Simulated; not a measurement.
**LuPO₄: O-17 NMR of the central transition**

Cell: a COD entry (listed for 573 K), ions relaxed with PBE at fixed cell.

Space group I4_1/amd:1 (No. 141); a = 6.7989, c = 5.9664 Å.

```
site  Wyckoff  site symmetry       x       y       z
  Lu       4a           -4m2  0.0000  0.5000  0.2500
   P       4b           -4m2  0.0000  0.0000  0.5000
   O      16h            .m.  0.0000  0.1775  0.3371
```

One atom of each set is listed; the run and its k-mesh use a cell of 12 atoms with edges of 5.66, 5.66, 5.66 Å.

The numbers come from a DFT calculation (PBE, plane waves and PAW, scalar-relativistic, 420 eV cutoff, Γ-centred 5×5×5 k-points, Fermi–Dirac smearing 0.02 eV).

O-17 has I = 5/2 and Q = -25.58 mb (Pyykkö 2018); at 21.1 T its Larmor frequency is ν₀ = 121.8 MHz. Only the quadrupole interaction is simulated: positions count from each site's isotropic chemical shift, and J coupling is left out, as are shift anisotropy and dipolar coupling, which fast spinning averages.

(1) Simulate the second-order pattern (fast magic-angle spinning, Gaussian broadening 0.2 kHz) of site O (1 P at 1.55 Å, 2 Lu at 2.25–2.35 Å).

Answers

(1) The calculation gives C_Q = -5.72 MHz and η = 0.21, so ν_Q = 0.858 MHz and the centre of gravity lies at -13.4 ppm (-1.63 kHz).

(offset (kHz), height): (-4.250, 0), (-4.144, 1), (-4.038, 4), (-3.932, 7), (-3.826, 8), (-3.720, 8), (-3.614, 8), (-3.508, 8), (-3.402, 8), (-3.296, 9), (-3.190, 9), (-3.084, 9), (-2.978, 10), (-2.872, 15), (-2.766, 31), (-2.660, 46), (-2.554, 58), (-2.448, 76), (-2.342, 88), (-2.236, 79), (-2.130, 67), (-2.024, 61), (-1.918, 58), (-1.812, 56), (-1.706, 55), (-1.600, 56), (-1.494, 56), (-1.388, 58), (-1.282, 61), (-1.176, 65), (-1.070, 73), (-0.964, 87), (-0.858, 100), (-0.752, 92), (-0.646, 76), (-0.540, 65), (-0.434, 50), (-0.328, 22), (-0.222, 4), (-0.116, 0)

At O V_zz points along its shortest bond, to P (within 4°).

Without spin–orbit coupling the gradients at and beside Lu can be off by some per cent, at some sites by more.

The relaxation (4 steps) took 50 s of wall time (50 s of CPU time) and 0.54 GiB at its peak, on 1 thread of Arm Neoverse V2 (aarch64; 8 cores open to the job, memory cap 2.5 GiB, no GPU), a shared host with a load of 0.6 a core.
